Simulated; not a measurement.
Si: B on a Si site

Computed with an electronic-structure code, DFT PBE, scalar-relativistic, plane waves, PAW. Settings: 420 eV cutoff, 2×2×2 k-mesh, Gaussian smearing of 0.01 eV, collinear spin in charge 0 alone.

Host crystal, relaxed:

```yaml
crystal:
  lattice:
    - [0.00000, 2.73505, 2.73505]
    - [2.73505, 0.00000, 2.73505]
    - [2.73505, 2.73505, 0.00000]
  atoms:
    - { symbol: Si, position: [0.75000, 0.75000, 0.75000] }
    - { symbol: Si, position: [0.50000, 0.50000, 0.50000] }
```

Supercell of 16 atoms, rows in host cell vectors: 0 -2 2; 0 0 2; -2 0 2. Atoms relax at the host's cell from a start displaced at random by 0.06 Å near the defect, so other minima may exist. The cell is small, so energies carry finite-size errors of tenths of an eV. The host's Kohn–Sham gap is 0.61 eV. Atoms are taken from and returned to the elements' standard states. Charged cells are corrected for image charges with the computed static dielectric tensor (mean 13.0) and aligned with the host's potential at far atoms (alignment terms reach 0.55 eV). No band-filling term is added, and the Fermi level counts from the host's valence band top.

Defect: B on a Si site set at (0.750, 0.750, 0.750) of the host cell. Before relaxation its nearest neighbours are 4 Si at 2.37 Å.

```tsv
charge	E_f at the valence band top (eV)	over the neutral state (eV)	moment (μB)	largest move (Å)	atoms near the site
+1	1.57	0.48	0.00	0.24	1 Si at 2.12 Å, 1 Si at 2.14 Å, 2 Si at 2.15 Å
0	1.09	0.00	0.25	0.21	3 Si at 2.15 Å, 1 Si at 2.17 Å
-1	1.28	0.19	0.00	0.20	4 Si at 2.17 Å
```

Among the charges computed the stable one is 0 at the valence band top, changing to -1 at 0.19 eV. In charge +1 the extra carrier would gain by moving to a band edge of the host, so it isn't bound in the gap. In charge +1, 0 the cell has partly filled bands: a level of the defect may be part filled, the carrier may sit in the host's bands, or levels may cross between the k points, so transitions that involve it are doubtful. Fractional moments come from partly filled bands of the small cell.

Cost: 4 runs of about 7.6 core-minutes in all, on Intel Xeon Processor @ 2.10GHz (Emerald Rapids) (shared hosts).